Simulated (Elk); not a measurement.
The cell is COD entry 1522602, as deposited and not checked against the literature; nothing was relaxed.

An all-electron run of ZnPt with Elk.

Level of theory: DFT, PBE, all-electron APW+lo, Dirac cores, scalar-relativistic bands (Elk 11.2.3 with local patches). Elk works in atomic units (hartree, bohr). Against the base run: rgkmax = 9.

```
tasks
  0
  110
  115

xctype
  20

rgkmax
  9

gmaxvr
  16.0

lmaxapw
  10

lmaxo
  8

lmaxi
  3

nrmtscf
  2.0

nempty
  8

epspot
  1e-06

epsengy
  1e-05

maxscl
  120

hmaxvr
  6.0

swidth
  0.001

tforce
  .true.

sppath
  './'

avec
  5.41217562093 0.00000000000 0.00000000000
  0.00000000000 5.41217562093 0.00000000000
  0.00000000000 0.00000000000 6.63293869744

atoms
  2
  'Zn.in'
  1
  0.500000000000 0.500000000000 0.500000000000   0.000 0.000 0.000
  'Pt.in'
  1
  0.000000000000 0.000000000000 0.000000000000   0.000 0.000 0.000

ngridk
  11 11 9
```

The last loops of INFO.OUT:

```


┌──────────────────┐
│ Loop number : 18 │
└──────────────────┘

Energies :
 Fermi                       :     0.35175032413779
 sum of occupied eigenvalues :     -12356.740080427
 electron kinetic            :      22938.910857277
 core electron kinetic       :      21901.814844899
 Coulomb                     :     -42752.745816081
 Coulomb potential           :     -34734.792852780
 nuclear-nuclear             :     -2026.2913082573
 electron-nuclear            :     -46768.398902510
 Hartree                     :      6041.9443946858
 Madelung                    :     -25385.349389691
 xc potential                :     -560.85808492437
 exchange                    :     -422.77600841970
 correlation                 :     -6.2660063443562
 electron entropic           :    -0.65553510722934E-04
 total energy                :     -20242.877039122

Density of states at Fermi energy :    18.73523128
 (states/Hartree/unit cell)

Estimated indirect band gap :   0.2597518505E-02
 from k-point 60 to k-point 84
Estimated direct band gap   :   0.1462497702E-01
 at k-point 42

Charges :
 core                        :    60.00000000
 valence                     :    48.00000000
 interstitial                :    1.956943070
 muffin-tins (core leakage)
  species : 1 (Zn)
   atom 1                    :    28.97295691     (  0.9879922971E-04)
  species : 2 (Pt)
   atom 1                    :    77.07010002     (  0.3590963962E-03)
 total in muffin-tins        :    106.0430569
 total calculated charge     :    107.9996379
 total charge                :    108.0000000
 error                       :   0.3621014343E-03

RMS change in Kohn-Sham potential (target) :   0.1388045084E-07 (  0.1000000000E-05)
Absolute change in total energy (target)   :   0.7298312994E-05 (  0.1000000000E-04)

Convergence targets achieved

┌──────────────────┐
│ Loop number : 19 │
└──────────────────┘

Energies :
 Fermi                       :     0.35175032719225
 sum of occupied eigenvalues :     -12356.740079950
 electron kinetic            :      22938.910857702
 core electron kinetic       :      21901.814845183
 Coulomb                     :     -42752.745816122
 Coulomb potential           :     -34734.792852832
 nuclear-nuclear             :     -2026.2913082573
 electron-nuclear            :     -46768.398902502
 Hartree                     :      6041.9443946370
 Madelung                    :     -25385.349389707
 xc potential                :     -560.85808481993
 exchange                    :     -422.77600841882
 correlation                 :     -6.2660063438567
 electron entropic           :    -0.65553521543064E-04
 total energy                :     -20242.877038737

Density of states at Fermi energy :    18.73523533
 (states/Hartree/unit cell)

Estimated indirect band gap :   0.2597516684E-02
 from k-point 60 to k-point 84
Estimated direct band gap   :   0.1462497832E-01
 at k-point 42

Charges :
 core                        :    60.00000000
 valence                     :    48.00000000
 interstitial                :    1.956943061
 muffin-tins (core leakage)
  species : 1 (Zn)
   atom 1                    :    28.97295692     (  0.9879923000E-04)
  species : 2 (Pt)
   atom 1                    :    77.07010002     (  0.3590963944E-03)
 total in muffin-tins        :    106.0430569
 total calculated charge     :    107.9996379
 total charge                :    108.0000000
 error                       :   0.3621014351E-03

┌──────────────────────────────┐
│ Self-consistent loop stopped │
└──────────────────────────────┘

Warning : core states of species 2 leak from the muffin-tin :   0.3590963944E-03

Wrote STATE.OUT

Warning : forces can be off the total's slope at a low rgkmax or by a GGA

Forces :
 species :    1 (Zn)
  atom :    1
   Hellmann-Feynman          :     0.00000000    0.00000000    0.00000000
   IBS                       :    -0.00000000    0.00000000    0.00000000
   total force               :    -0.00000000    0.00000000    0.00000000
   total magnitude           :     0.00000000
 species :    2 (Pt)
  atom :    1
   Hellmann-Feynman          :     0.00000000    0.00000000    0.00000000
   IBS                       :     0.00000000    0.00000000    0.00000000
   total force               :     0.00000000    0.00000000    0.00000000
   total magnitude           :     0.00000000
```

Elk prints its gap estimates for metals too, where they mean nothing.

Run time: the Elk run behind this (2 atoms in its input) took 4.8 min (wall time) on one thread (processor not recorded).
